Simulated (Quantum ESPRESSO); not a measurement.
# Ti (Im-3m) in Quantum ESPRESSO: notebook

The runs below take Ti through single point, equation of state, with LDA.

All numbers are computed with Quantum ESPRESSO 7.5; they aren't measurements. Logs are shortened: lines on timing, memory, paths and dates and some standing lists are left out, and cuts for length are marked.

### Step 1. Starting point

The structure is cubic, space group Im-3m (No. 229). The conventional cell has a = 3.282 Å, b = 3.282 Å, c = 3.282 Å, α = 90.00°, β = 90.00°, γ = 90.00°. Ti (site symmetry m-3m) has 8 Ti at 2.84 Å as nearest neighbours.

This isn't the form of Ti at room conditions, which is hcp.

### Step 2. Single point, LDA, 16.62 Å³/atom

File pw.in:

```
&CONTROL
  calculation = 'scf'
  prefix = 'pwscf'
  outdir = './tmp'
  pseudo_dir = './pseudo'
  tprnfor = .true.
  tstress = .true.
  disk_io = 'nowf'
/
&SYSTEM
  ibrav = 0
  nat = 1
  ntyp = 1
  ecutwfc = 84
  nbnd = 12
  occupations = 'smearing'
  smearing = 'fd'
  degauss = 0.00367493
/
&ELECTRONS
  conv_thr = 2d-10
  electron_maxstep = 120
  mixing_beta = 0.5
/
ATOMIC_SPECIES
Ti    47.8670 Ti.upf
CELL_PARAMETERS angstrom
  -1.6075008044    1.6075008044    1.6075008044
   1.6075008044   -1.6075008044    1.6075008044
   1.6075008044    1.6075008044   -1.6075008044
ATOMIC_POSITIONS crystal
Ti     0.0000000000    0.0000000000    0.0000000000
K_POINTS automatic
11 11 11 0 0 0
```

Potentials or basis: PseudoDojo 0.4.1 SR LDA standard.

Launch:

```sh
OMP_NUM_THREADS=1 pw.x -in pw.in > pw.out
```

pw.out:

```text
This program is part of the open-source Quantum ESPRESSO suite
     for quantum simulation of materials; please cite
[... 9 lines left out ...]
     --------------------
     sticks:   dense  smooth     PW     G-vecs:    dense   smooth      PW
     Sum         709     709    219                11849    11849    2093

     Using Slab Decomposition

     bravais-lattice index     =            0
     lattice parameter (alat)  =       5.2615  a.u.
     unit-cell volume          =     112.1270 (a.u.)^3
     number of atoms/cell      =            1
     number of atomic types    =            1
     number of electrons       =        12.00
     number of Kohn-Sham states=           12
     kinetic-energy cutoff     =      84.0000  Ry
     charge density cutoff     =     336.0000  Ry
     scf convergence threshold =      2.0E-10
     mixing beta               =       0.5000
     number of iterations used =            8  plain     mixing
     Exchange-correlation= SLA  PW   NOGX NOGC
                           (   1   4   0   0   0   0   0)

     celldm(1)=   5.261514  celldm(2)=   0.000000  celldm(3)=   0.000000
     celldm(4)=   0.000000  celldm(5)=   0.000000  celldm(6)=   0.000000

     crystal axes: (cart. coord. in units of alat)
               a(1) = (  -0.577350   0.577350   0.577350 )
               a(2) = (   0.577350  -0.577350   0.577350 )
               a(3) = (   0.577350   0.577350  -0.577350 )

     reciprocal axes: (cart. coord. in units 2 pi/alat)
               b(1) = ( -0.000000  0.866025  0.866025 )
               b(2) = (  0.866025 -0.000000  0.866025 )
               b(3) = (  0.866025  0.866025  0.000000 )

     PseudoPot. # 1 for Ti read from file:
     Ti.upf
     Pseudo is Norm-conserving + core correction, Zval = 12.0
     Generated using ONCVPSP code by D. R. Hamann
     Using radial grid of 1568 points,  6 beta functions with:
                l(1) =   0
                l(2) =   0
                l(3) =   1
                l(4) =   1
                l(5) =   2
                l(6) =   2

     atomic species   valence    mass     pseudopotential
     Ti               12.00    47.86700     Ti( 1.00)

     48 Sym. Ops., with inversion, found

   Cartesian axes

     site n.     atom                  positions (alat units)
         1        Ti     tau(   1) = (   0.0000000   0.0000000   0.0000000  )

     number of k points=    56  Fermi-Dirac smearing, width (Ry)=  0.0037
                       cart. coord. in units 2pi/alat
        k(    1) = (   0.0000000   0.0000000   0.0000000), wk =   0.0015026
        k(    2) = (   0.0787296   0.0787296   0.0000000), wk =   0.0180316
        k(    3) = (   0.1574592   0.1574592   0.0000000), wk =   0.0180316
        k(    4) = (   0.2361887   0.2361887   0.0000000), wk =   0.0180316
        k(    5) = (   0.3149183   0.3149183   0.0000000), wk =   0.0180316
        k(    6) = (   0.3936479   0.3936479   0.0000000), wk =   0.0180316
[... 48 lines left out ...]
        k(   55) = (  -0.7872958  -0.0787296  -0.0787296), wk =   0.0120210
        k(   56) = (  -0.0000000  -0.0000000   0.7872958), wk =   0.0090158

     Dense  grid:    11849 G-vectors     FFT dimensions: (  32,  32,  32)

     Initial potential from superposition of free atoms

     starting charge      11.9987, renormalised to      12.0000
     Starting wfcs are   10 randomized atomic wfcs +    2 random wfcs

     Self-consistent Calculation

     iteration #  1     ecut=    84.00 Ry     beta= 0.50
     Davidson diagonalization with overlap
     ethr =  1.00E-02,  avg # of iterations =  3.4

     Threshold (ethr) on eigenvalues was too large:
     Diagonalizing with lowered threshold

     Davidson diagonalization with overlap
     ethr =  2.26E-04,  avg # of iterations =  1.4

     total energy              =    -118.67655509 Ry
     estimated scf accuracy    <       0.02888333 Ry

     iteration #  2     ecut=    84.00 Ry     beta= 0.50
     Davidson diagonalization with overlap
     ethr =  2.41E-04,  avg # of iterations =  2.1

     total energy              =    -118.68397111 Ry
     estimated scf accuracy    <       0.00118189 Ry

     iteration #  3     ecut=    84.00 Ry     beta= 0.50
     Davidson diagonalization with overlap
     ethr =  9.85E-06,  avg # of iterations =  2.2

     total energy              =    -118.68418465 Ry
     estimated scf accuracy    <       0.00005462 Ry

     iteration #  4     ecut=    84.00 Ry     beta= 0.50
     Davidson diagonalization with overlap
     ethr =  4.55E-07,  avg # of iterations =  2.2

     total energy              =    -118.68419085 Ry
     estimated scf accuracy    <       0.00000527 Ry

     iteration #  5     ecut=    84.00 Ry     beta= 0.50
     Davidson diagonalization with overlap
     ethr =  4.39E-08,  avg # of iterations =  1.0

     total energy              =    -118.68419022 Ry
     estimated scf accuracy    <       0.00000148 Ry

     iteration #  6     ecut=    84.00 Ry     beta= 0.50
     Davidson diagonalization with overlap
     ethr =  1.23E-08,  avg # of iterations =  2.0

     total energy              =    -118.68419056 Ry
     estimated scf accuracy    <       0.00000001 Ry

     iteration #  7     ecut=    84.00 Ry     beta= 0.50
     Davidson diagonalization with overlap
     ethr =  1.08E-10,  avg # of iterations =  2.0

     total energy              =    -118.68419056 Ry
     estimated scf accuracy    <          6.9E-10 Ry

     iteration #  8     ecut=    84.00 Ry     beta= 0.50
     Davidson diagonalization with overlap
     ethr =  5.74E-12,  avg # of iterations =  2.0

     End of self-consistent calculation

          k = 0.0000 0.0000 0.0000 (  1481 PWs)   bands (ev):

   -42.2824 -18.3923 -18.3923 -18.3923   7.5917  14.5432  14.5432  14.5432
    16.4255  16.4255  31.4114  31.4114

          k = 0.0787 0.0787 0.0000 (  1463 PWs)   bands (ev):

   -42.2693 -18.4589 -18.4125 -18.3927   7.8845  14.4078  14.5005  14.7627
    16.2758  16.4343  31.0030  31.3682

          k = 0.1575 0.1575 0.0000 (  1463 PWs)   bands (ev):

   -42.2342 -18.6349 -18.4666 -18.3940   8.6992  14.0637  14.2749  15.3869
    16.0875  16.4734  29.5870  30.7498

          k = 0.2362 0.2362 0.0000 (  1460 PWs)   bands (ev):

   -42.1879 -18.8599 -18.5366 -18.3957   9.8053  13.6485  13.9402  16.1540
    16.3045  16.5611  27.2845  29.4309

          k = 0.3149 0.3149 0.0000 (  1458 PWs)   bands (ev):

   -42.1450 -19.0616 -18.6002 -18.3974  10.6876  13.2964  14.0711  16.3365
    16.6829  17.2932  24.8330  28.1713

          k = 0.3936 0.3936 0.0000 (  1454 PWs)   bands (ev):

   -42.1193 -19.1793 -18.6377 -18.3984  10.9694  13.0985  14.7570  16.4199
    16.7771  17.9822  23.1056  27.4418
[... 231 lines left out ...]
          k =-0.0000-0.0000 0.6298 (  1441 PWs)   bands (ev):

   -42.0424 -18.9320 -18.8406 -18.8406  11.7513  12.0094  16.1170  16.1170
    17.0864  19.2030  25.1644  25.1644

          k =-0.0000-0.0787 0.7086 (  1457 PWs)   bands (ev):

   -42.0233 -18.9754 -18.8838 -18.8513  11.6386  11.6857  16.3929  16.5483
    17.6440  20.8024  23.1869  24.0243

          k =-0.7873-0.0787-0.0787 (  1452 PWs)   bands (ev):

   -42.0142 -18.9482 -18.9482 -18.8586  11.5250  11.5250  16.4871  17.4523
    17.4523  22.3378  22.3378  22.7740

          k =-0.0000-0.0000 0.7873 (  1464 PWs)   bands (ev):

   -42.0055 -18.9406 -18.9279 -18.9279  11.3654  11.3685  17.4192  17.4192
    17.6274  21.7364  22.7204  22.7204

     the Fermi energy is    13.5287 ev

!    total energy              =    -118.68419056 Ry
     estimated scf accuracy    <          4.9E-11 Ry
     smearing contrib. (-TS)   =      -0.00136509 Ry
     internal energy E=F+TS    =    -118.68282548 Ry

     The total energy is F=E-TS. E is the sum of the following terms:
     one-electron contribution =     -38.79397017 Ry
     hartree contribution      =      23.65866833 Ry
     xc contribution           =     -17.29092153 Ry
     ewald contribution        =     -86.25660211 Ry

     convergence has been achieved in   8 iterations

     Forces acting on atoms (cartesian axes, Ry/au):

     atom    1 type  1   force =     0.00000000    0.00000000    0.00000000

     Total force =     0.000000     Total SCF correction =     0.000000

     Computing stress (Cartesian axis) and pressure

          total   stress  (Ry/bohr**3)                   (kbar)     P=      -51.67
  -0.00035123   0.00000000   0.00000000          -51.67        0.00        0.00
   0.00000000  -0.00035123   0.00000000            0.00      -51.67        0.00
   0.00000000   0.00000000  -0.00035123            0.00        0.00      -51.67

=------------------------------------------------------------------------------=
   JOB DONE.
=------------------------------------------------------------------------------=
```

Run time: 7 s. Hardware: 1 thread of Intel Xeon Platinum 8488C (Sapphire Rapids), shared host; peak memory 0.05 GiB.

Results:

* Free energy: -1614.7807 eV
* Pressure: -5.2 GPa
* Band gap on the k mesh: none (metal or under the smearing width)

### Step 3. Single point, LDA, 16.97 Å³/atom

pw.in: that of step 2 with these lines changed.

```diff
@@ -27,5 +27,5 @@
 CELL_PARAMETERS angstrom
-  -1.6075008044    1.6075008044    1.6075008044
-   1.6075008044   -1.6075008044    1.6075008044
-   1.6075008044    1.6075008044   -1.6075008044
+  -1.6188216056    1.6188216056    1.6188216056
+   1.6188216056   -1.6188216056    1.6188216056
+   1.6188216056    1.6188216056   -1.6188216056
 ATOMIC_POSITIONS crystal
```

Potentials or basis: PseudoDojo 0.4.1 SR LDA standard.

Launch:

```sh
OMP_NUM_THREADS=1 pw.x -in pw.in > pw.out
```

It took 7 s on 1 thread of Intel Xeon Platinum 8488C (Sapphire Rapids), shared host; peak memory 0.05 GiB.

It converged, with:

```
Free energy            : -1614.7670 eV
Pressure               : -7.3 GPa
Band gap on the k mesh : none (metal or under the smearing width)
```

### Step 4. Single point, LDA, 17.32 Å³/atom

pw.in: that of step 3 with these lines changed.

```diff
@@ -27,5 +27,5 @@
 CELL_PARAMETERS angstrom
-  -1.6188216056    1.6188216056    1.6188216056
-   1.6188216056   -1.6188216056    1.6188216056
-   1.6188216056    1.6188216056   -1.6188216056
+  -1.6299862453    1.6299862453    1.6299862453
+   1.6299862453   -1.6299862453    1.6299862453
+   1.6299862453    1.6299862453   -1.6299862453
 ATOMIC_POSITIONS crystal
```

Launch:

```sh
OMP_NUM_THREADS=1 pw.x -in pw.in > pw.out
```

Run time: 6.6 s. Hardware: 1 thread of Intel Xeon Platinum 8488C (Sapphire Rapids), shared host; peak memory 0.05 GiB.

The run converged. Its results:

| Quantity | Value |
| --- | --- |
| Free energy | -1614.7488 eV |
| Pressure | -9.1 GPa |
| Band gap on the k mesh | none (metal or under the smearing width) |

### Step 5. Single point, LDA, 17.68 Å³/atom

pw.in: that of step 4 with these lines changed.

```diff
@@ -27,5 +27,5 @@
 CELL_PARAMETERS angstrom
-  -1.6299862453    1.6299862453    1.6299862453
-   1.6299862453   -1.6299862453    1.6299862453
-   1.6299862453    1.6299862453   -1.6299862453
+  -1.6410000000    1.6410000000    1.6410000000
+   1.6410000000   -1.6410000000    1.6410000000
+   1.6410000000    1.6410000000   -1.6410000000
 ATOMIC_POSITIONS crystal
```

Launch:

```sh
OMP_NUM_THREADS=1 pw.x -in pw.in > pw.out
```

It took 6.6 s on 1 thread of Intel Xeon Platinum 8488C (Sapphire Rapids), shared host; peak memory 0.05 GiB.

Results (log left out):

- Free energy: -1614.7268 eV
- Pressure: -10.8 GPa
- Band gap on the k mesh: none (metal or under the smearing width)

### Step 6. Single point, LDA, 18.03 Å³/atom

pw.in: that of step 5 with these lines changed.

```diff
@@ -27,5 +27,5 @@
 CELL_PARAMETERS angstrom
-  -1.6410000000    1.6410000000    1.6410000000
-   1.6410000000   -1.6410000000    1.6410000000
-   1.6410000000    1.6410000000   -1.6410000000
+  -1.6518678664    1.6518678664    1.6518678664
+   1.6518678664   -1.6518678664    1.6518678664
+   1.6518678664    1.6518678664   -1.6518678664
 ATOMIC_POSITIONS crystal
```

Potentials or basis: PseudoDojo 0.4.1 SR LDA standard.

Launch:

```sh
OMP_NUM_THREADS=1 pw.x -in pw.in > pw.out
```

Run time: 6.7 s. Hardware: 1 thread of Intel Xeon Platinum 8488C (Sapphire Rapids), shared host; peak memory 0.05 GiB.

It converged, with:

```
Free energy            : -1614.7011 eV
Pressure               : -12.4 GPa
Band gap on the k mesh : none (metal or under the smearing width)
```

### Step 7. Single point, LDA, 18.38 Å³/atom

pw.in: that of step 6 with these lines changed.

```diff
@@ -27,5 +27,5 @@
 CELL_PARAMETERS angstrom
-  -1.6518678664    1.6518678664    1.6518678664
-   1.6518678664   -1.6518678664    1.6518678664
-   1.6518678664    1.6518678664   -1.6518678664
+  -1.6625945817    1.6625945817    1.6625945817
+   1.6625945817   -1.6625945817    1.6625945817
+   1.6625945817    1.6625945817   -1.6625945817
 ATOMIC_POSITIONS crystal
```

Launch:

```sh
OMP_NUM_THREADS=1 pw.x -in pw.in > pw.out
```

Run time: 6.5 s. Hardware: 1 thread of Intel Xeon Platinum 8488C (Sapphire Rapids), shared host; peak memory 0.05 GiB.

Results (log left out):

```
Free energy            : -1614.6723 eV
Pressure               : -13.8 GPa
Band gap on the k mesh : none (metal or under the smearing width)
```

### Step 8. Single point, LDA, 18.74 Å³/atom

pw.in: that of step 7 with these lines changed.

```diff
@@ -27,5 +27,5 @@
 CELL_PARAMETERS angstrom
-  -1.6625945817    1.6625945817    1.6625945817
-   1.6625945817   -1.6625945817    1.6625945817
-   1.6625945817    1.6625945817   -1.6625945817
+  -1.6731846416    1.6731846416    1.6731846416
+   1.6731846416   -1.6731846416    1.6731846416
+   1.6731846416    1.6731846416   -1.6731846416
 ATOMIC_POSITIONS crystal
```

Launch:

```sh
OMP_NUM_THREADS=1 pw.x -in pw.in > pw.out
```

Run time: 6.7 s. Hardware: 1 thread of Intel Xeon Platinum 8488C (Sapphire Rapids), shared host; peak memory 0.05 GiB.

The run converged. Its results:

```yaml
Free_energy: -1614.6405 eV
Pressure: -15.0 GPa
Band_gap_on_the_k_mesh: none (metal or under the smearing width)
```

### Step 9. Equation of state, LDA

Potentials or basis: PseudoDojo 0.4.1 SR LDA standard.

This step only gathers the single runs of the series.

What came out:

```yaml
Equilibrium_volume: "15.87 Å³/atom (rough: see the caveat)"
Bulk_modulus: 122 GPa (rough)
```

Energy against volume, from the lowest point:
```
volume (Å³/atom)  energy (meV/atom)
          16.616               0.00
          16.969              13.72
          17.323              31.83
          17.676              53.89
          18.030              79.53
          18.383             108.40
          18.737             140.19
```

Caveat: the minimum lies near or beyond the end of the volumes run.
